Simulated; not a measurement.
# TlI (010): surface energy and levels, part 2 of 2

This session takes TlI and sets out to cut the (010) surface, relax it and get its surface energy and levels.

DFT PBEsol, scalar-relativistic, plane waves, PAW. The steps go on from the part before.

## (6) Relaxing the (010) slab

File input.yaml:

```yaml
crystal:
  lattice:
    - [4.5773574308, 0.0, 0.0]
    - [0.0, 5.0972084388, 0.0]
    - [0.0, 0.0, 24.7974888043]
  atoms:
    - { symbol: I, position: [0.5, 0.75, 0.3024499803] }
    - { symbol: Tl, position: [0.0, 0.25, 0.318307601] }
    - { symbol: Tl, position: [0.0, 0.75, 0.4257828388] }
    - { symbol: I, position: [0.5, 0.25, 0.4416404596] }
    - { symbol: I, position: [0.0, 0.75, 0.5583595404] }
    - { symbol: Tl, position: [0.5, 0.25, 0.5742171612] }
    - { symbol: Tl, position: [0.5, 0.75, 0.681692399] }
    - { symbol: I, position: [0.0, 0.25, 0.6975500197] }
basis:
  ecutwfc: 420
kpoints:
  mp_grid: { grid: [6, 5, 1] }
hamiltonian:
  xc: pbesol
scf:
  occupations: { method: gaussian, width: 0.05 }
output:
  forces: true
  eigenvalues: true
relax:
  adjacent_minimum: "off"
  f_tol: 0.02
  max_steps: 60
efield:
  axis: 3
  dipole_correction: true
  ramp_width: 0.04
```

Run with:

```console
$ dft run input.yaml --threads 2 --pin off --max-ram 5632MiB --backend cpu --events-out ev --progress --plain --runs-dir out
```

Log:

```text
Warning: RAYON_NUM_THREADS=2 ignored (pool sized by the plan → 2); use --threads N
Engine: dft, aarch64-unknown-linux-gnu
Pseudopotentials: kind: paw
Pseudopotential: I, paw, valence charge 17, recommended cutoff 420 eV (normal), I.paw
Pseudopotential: Tl, paw, valence charge 13, recommended cutoff 420 eV (normal), Tl.paw
Functional definition: PBEsol
  exchange = pbesol_x
  correlation = pbesol_c
Crystal: 8 atoms, lattice volume = 578.569 Å³
Basis set: ecut = 420 eV, 11357 PW (Γ), exchange–correlation on 64×72×360 points (8 copies of the dense FFT grid, shifted against one another)
Bands: 72, of which v1, the nominal top of the filled ones, is band 60 counted from 1 (59 counted from 0)
Symmetry: 4 space group operations
k-points: 12 of 30
Non-local potential: I, projectors of the file, l = 0: 2, l = 1: 2, l = 2: 2, l = 3: 2
Non-local potential: Tl, projectors of the file, l = 0: 2, l = 1: 2, l = 2: 2, l = 3: 1
PAW form: soft (Blöchl's): semilocal exchange-correlation on the pseudo side does not see the compensation charge
PAW frozen core: I, regenerated for the run's functional, and the local potential with it (the file was generated under x = pbe(κ = 0.804, μ = 0.2195149727645171), c = pbe(β = 0.06672455060314922))
PAW frozen core: Tl, regenerated for the run's functional, and the local potential with it (the file was generated under x = pbe(κ = 0.804, μ = 0.2195149727645171), c = pbe(β = 0.06672455060314922))
PAW one-centre angular grid: I, 590 points (default); XC on 64 Gauss nodes
PAW one-centre angular grid: Tl, 590 points (default); XC on 64 Gauss nodes
Initial density: superposition of atomic densities (neutral atoms: chi_scale 0, normalization atom), corrected by the library's trained network
Initial wavefunctions: pseudopotential atomic-orbital guess
Functional: x = pbesol(κ = 0.804, μ = 0.12345679012345678), c = pbesol(β = 0.046)
SCF iter   1: F=—  HF=-74916.093847 eV  |F-HF|=—  |Δ(HF+E_count)|=         —  Δρ=1.69e-3  dr2=3.90e-2  ethr=1.77e-3  p=0.000 e·Å  D=9.95e-14 V/Å  ΔV_dip=-0.00 eV  dr2_dipole=2.68e-8  V_vac-E_F(+/−)=4.73/4.73 eV  ⟨swp⟩=9.2  Hψ=3856  notcnv=0  defer=10
efield: sawtooth ramp at fractional position 0.9800 (placed from the atoms, in the widest stretch of the axis that holds none; the zero of the levels goes with the place), width 0.0400; the density the first Hamiltonian is built on has a dipole p = 0.000 e·Å; the dipole correction subtracts the counter field D = 9.95e-14 V/Å, which shifts the + side's vacuum level by -0.00 eV against the − side's; the planar-averaged density in the ramp window peaks in size at 9.2e-6 e/Å³
preconditioner: auto → Resta (q_TF=auto, 2.099 Å⁻¹)  ε∞=2.5  [insulator: Δε(μ)=1.771 eV  Ē_g=11.313 eV  σ=0.050 eV  W_gap=1.00  n_scr=96 (ndim 8)  ℏωp=13.8 eV  f_vac=0.473  D(μ)=0.00/eV (n_scr^D=0)  ε∞_Penn≈2.5  vacuum switching on, ρ_ref=9.3e-3 e/Å³]
SCF iter   2: F=—  HF=-74916.078454 eV  |F-HF|=—  |Δ(HF+E_count)|=   1.54e-2  Δρ=8.41e-4  dr2=4.60e-3  ethr=3.25e-5  p=-0.000 e·Å  D=-2.81e-5 V/Å  ΔV_dip=0.00 eV  dr2_dipole=8.70e-8  V_vac-E_F(+/−)=4.65/4.65 eV  ⟨swp⟩=2.1  Hψ=1531  notcnv=0  defer=48
SCF iter   3: F=—  HF=-74916.078179 eV  |F-HF|=—  |Δ(HF+E_count)|=   2.74e-4  Δρ=2.79e-4  dr2=8.95e-4  ethr=3.83e-6  p=0.000 e·Å  D=4.82e-5 V/Å  ΔV_dip=-0.00 eV  dr2_dipole=2.31e-7  V_vac-E_F(+/−)=4.65/4.65 eV  ⟨swp⟩=2.0  Hψ=1276  notcnv=0  defer=48
SCF iter   4: F=—  HF=-74916.078183 eV  |F-HF|=—  |Δ(HF+E_count)|=   3.45e-6  Δρ=1.16e-4  dr2=9.20e-5  ethr=7.46e-7  p=-0.000 e·Å  D=-3.40e-5 V/Å  ΔV_dip=0.00 eV  dr2_dipole=1.12e-7  V_vac-E_F(+/−)=4.62/4.62 eV  ⟨swp⟩=3.0  Hψ=1516  notcnv=0  defer=48
iter 5 did not close the SCF: its close was put off for the readings that it lacked (scf_convergence_deferred on its scf_iter line)
SCF iter   5: F=-74916.078220 eV  HF=-74916.078223 eV  |F-HF|=3.53e-6  |Δ(HF+E_count)|=   4.07e-5  Δρ=2.74e-5  dr2=8.79e-6  ethr=7.67e-8  p=0.000 e·Å  D=6.55e-5 V/Å  ΔV_dip=-0.00 eV  dr2_dipole=4.14e-7  V_vac-E_F(+/−)=4.62/4.62 eV  ⟨swp⟩=3.0  Hψ=1516  notcnv=0  defer=48
iter 6 did not close the SCF: its close was put off until two iterations running show no level that it waits for move by more than its bar (scf_convergence_deferred on its scf_iter line)
SCF iter   6: F=-74916.078224 eV  HF=-74916.078224 eV  |F-HF|=4.42e-8  |Δ(HF+E_count)|=   9.22e-7  Δρ=8.83e-6  dr2=8.38e-7  ethr=7.32e-9  p=-0.000 e·Å  D=-4.95e-5 V/Å  ΔV_dip=0.00 eV  dr2_dipole=2.35e-7  V_vac-E_F(+/−)=4.62/4.62 eV  ⟨swp⟩=11.2  Hψ=4400  notcnv=0
SCF iter   7: F=-74916.078224 eV  HF=-74916.078225 eV  |F-HF|=7.94e-7  |Δ(HF+E_count)|=   6.77e-7  Δρ=4.72e-6  dr2=6.26e-7  ethr=6.99e-10  p=0.000 e·Å  D=6.16e-5 V/Å  ΔV_dip=-0.00 eV  dr2_dipole=3.66e-7  V_vac-E_F(+/−)=4.62/4.62 eV  ⟨swp⟩=4.9  Hψ=3414  notcnv=0
SCF 1 converged in 7 iterations: F = -74916.078224 eV  dr2 = 6.26e-7
relax step   1: F+E_penalty+E_count = -74916.07822430 eV  Δ(F+E_penalty+E_count) = +0.000e0 eV  max|allowed force component| = 7.149e-2 eV/Å  Δτ_max = 0.0000 Å  (7 SCF iters, dr2 threshold 1.00e-5 eV, accepted)
[... 12 lines left out ...]
relax step   2: F+E_penalty+E_count = -74916.08248807 eV  Δ(F+E_penalty+E_count) = -4.264e-3 eV  max|allowed force component| = 5.208e-2 eV/Å  Δτ_max = 0.0221 Å  (6 SCF iters, accepted)
[... 10 lines left out ...]
relax step   3: F+E_penalty+E_count = -74916.08666163 eV  Δ(F+E_penalty+E_count) = -4.174e-3 eV  max|allowed force component| = 2.054e-2 eV/Å  Δτ_max = 0.0904 Å  (7 SCF iters, accepted)
[... 9 lines left out ...]
relax step   4: F+E_penalty+E_count = -74916.08705347 eV  Δ(F+E_penalty+E_count) = -3.918e-4 eV  max|allowed force component| = 7.932e-3 eV/Å  Δτ_max = 0.0176 Å  (6 SCF iters, accepted)
SCF converged after 6 iterations
Free energy (F): -74916.087053 eV
Harris-Foulkes:  -74916.087053 eV  (|F-HF|=6.08e-8)
Internal energy: -74916.087053 eV  (E = F + TS)
E sigma→0 (E₀):  -74916.087053 eV
Fermi energy:    1.304410 eV
Dipole field:    D = -0.000059 V/Å  (p = -0.000188 e·Å, saw-weighted, corrected)
Work function:   Φ+ = 4.7202 eV   Φ− = 4.7188 eV
Levels:          The Fermi level and band energies are counted from a zero that moves with the ramp; work functions are not
--- Per-component energies (eV) ---
  E_band       = -2276.893150
  E_kinetic    = 2082.151064
  E_local      = -70903.247572  (includes V_loc(G=0)·N_el)
  E_nonlocal   = 923.619911
  E_hartree    = 34725.377204
  E_xc         = -1423.556371
  E_vxc        = -1080.803132  (∫ρ·V_xc dr)
  E_paw        = -59007.904809  (= ΣΔE_a)
  E_vpaw       = -2749.348605  (= ΣTr[D̂ρ^β])
  E_aug_tail   = 0.000216  (compensation charges beyond the density's cutoff)
  E_efield     = 0.000000  (sawtooth field / dipole correction)
  E_vefield    = 0.000000  (∫n·V_field dr)
  E_ewald      = 18685.671674
  E_core_change = 1.801628  (= ΣΔE_core)
  E_smearing   = -0.000000  (= −TS)
  E_closure    = -0.000000  (closes the sum)
  Σ components = -74916.087053   (vs F -74916.087053, Δ=0.00e0)
--- Forces (eV/Å), atoms counted from 1 ---
  atom   1  I      0.00000000    -0.00000000    -0.00091523
  atom   2  Tl     0.00000000     0.00000000     0.00160085
  atom   3  Tl     0.00000000     0.00000000     0.00718682
  atom   4  I      0.00000000     0.00000000     0.00608767
  atom   5  I      0.00000000    -0.00000000    -0.00793001
  atom   6  Tl     0.00000000    -0.00000000    -0.00542835
  atom   7  Tl     0.00000000    -0.00000000    -0.00139465
  atom   8  I      0.00000000     0.00000000     0.00080597
  max |Σ_I F_I| component: 1.31e-5 eV/Å
--- Band table (eV; the first three rows and the last of 12) ---
  k-point 0: bands = ["-43.6033", "-43.6023", "-43.6022", "-43.6012", "-43.5988", "-43.5978", "-43.5969", "-43.5962", "-43.5959", "-43.5952", "-43.2128", "-43.2118", "-43.2108", "-43.2098", "-43.1789", "-43.1770", "-43.1723", "-43.1703", "-43.1637", "-43.1617", "-11.6266", "-11.4245", "-11.0468", "-11.0414", "-10.0109", "-10.0070", "-9.9221", "-9.9198", "-9.9116", "-9.9097", "-9.8723", "-9.8721", "-9.8703", "-9.8491", "-9.7850", "-9.7823", "-9.7776", "-9.7752", "-9.7736", "-9.7622", "-9.7502", "-9.7242", "-9.7113", "-9.6245", "-4.9184", "-4.5214", "-3.5991", "-3.4329", "-2.0163", "-1.9123", "-1.6102", "-1.4178", "-1.1107", "-1.0407", "-0.8981", "-0.7748", "-0.6099", "-0.5026", "-0.3058", "-0.2149", "3.2662", "3.9263", "4.5853", "4.6332", "4.7091", "4.8788", "5.4492", "5.7477", "5.7573", "5.7830", "6.1702", "6.1893"]
[... 3 lines left out ...]
--- Relaxed structure (4 steps of the walk, 4 accepted, 0 SCFs on fresh bases) ---
  F+E_penalty+E_count = -74916.08705347 eV   max|allowed force component| = 7.932e-3 eV/Å
  atoms:
    - { symbol: I, position: [0.5, 0.75, 0.303493186337564] }
    - { symbol: Tl, position: [0.0, 0.24999999999999997, 0.3221302303688843] }
    - { symbol: Tl, position: [0.0, 0.75, 0.4249233706415323] }
    - { symbol: I, position: [0.5, 0.24999999999999997, 0.441109449225126] }
    - { symbol: I, position: [0.0, 0.75, 0.5589083582954352] }
    - { symbol: Tl, position: [0.5, 0.24999999999999997, 0.5750593586827287] }
    - { symbol: Tl, position: [0.5, 0.75, 0.6778697085673157] }
    - { symbol: I, position: [0.0, 0.24999999999999997, 0.6965063378814139] }
```

It took 87 s on 2 threads of Arm Neoverse V2, shared host; peak memory 1 GiB.

Relaxation path:

| step | energy from step 1 (eV/cell) | largest force component (eV/Å) |
| --- | --- | --- |
| 1 | 0.0000 | 0.0715 |
| 2 | -0.0043 | 0.0521 |
| 3 | -0.0084 | 0.0205 |
| 4 | -0.0088 | 0.0079 |

Step 1 is the start.

Read from this run: gap on the mesh 1.80 eV; ionisation potential 5.62 eV; electron affinity 3.82 eV.

Plane-averaged electrostatic potential energy of an electron across the slab, counted from the valence-band top:

(z (Å), V (eV)): (1.65, 5.62), (2.20, 5.62), (2.48, 5.62), (3.03, 5.62), (3.31, 5.62), (3.86, 5.62), (4.41, 5.62), (4.68, 5.61), (5.24, 5.56), (5.51, 5.49), (6.06, 5.01), (6.61, 2.65), (6.89, 0.57), (7.44, -3.35), (7.71, -4.98), (8.27, -4.42), (8.54, -1.45), (9.09, 3.09), (9.64, 1.94), (9.92, -1.06), (10.47, -5.76), (10.75, -5.36), (11.30, -2.03), (11.85, 2.36), (12.12, 3.98), (12.67, 3.98), (12.95, 2.37), (13.50, -2.03), (14.05, -5.36), (14.33, -5.76), (14.88, -1.06), (15.15, 1.94), (15.71, 3.09), (16.26, -1.45), (16.53, -4.42), (17.08, -4.98), (17.36, -3.35), (17.91, 0.57), (18.18, 2.65), (18.74, 5.01), (19.29, 5.50), (19.56, 5.57), (20.11, 5.61), (20.39, 5.62), (20.94, 5.62), (21.49, 5.62), (21.77, 5.62), (22.32, 5.62), (22.59, 5.62), (23.14, 5.62)

## (7) Surface energy and levels of (010)

The surface energy is (E_slab − N·E_bulk) / 2A, with N = 8 atoms and A = 23.33 Å².

|  | as cut | relaxed |
| --- | --- | --- |
| surface energy, mean of both faces | 0.16 J/m² | 0.16 J/m² |
| gap of the slab on the mesh | 1.82 eV | 1.80 eV |
| dipole along +c (e·Å/cell) | 0.000 | 0.000 |

How the layers moved (bottom to top):

```tsv
plane	atoms	spacing to the next, as cut (Å)	relaxed (Å)	change (%)	rumpling (Å)
1	I	0.393	0.462	+17.5	0.000
2	Tl	2.665	2.549	-4.4	0.000
3	Tl	0.393	0.401	+2.1	0.000
4	I	2.894	2.921	+0.9	0.000
5	I	0.393	0.401	+1.9	0.000
6	Tl	2.665	2.549	-4.3	0.000
7	Tl	0.393	0.462	+17.5	0.000
8	I				0.000
```

## (8) Summary of results

The summary covers parts 1 to 2.

```
                                quantity      value
surface energy, (010), cut with I on top  0.16 J/m²
```

In words: On (010) the top spacing expands by 17.5 %, and relaxation gains 0.003 J/m² a face. Spin-orbit coupling is left out, which matters for the bands of I, Tl. The path finds a smaller gap than the mesh does.
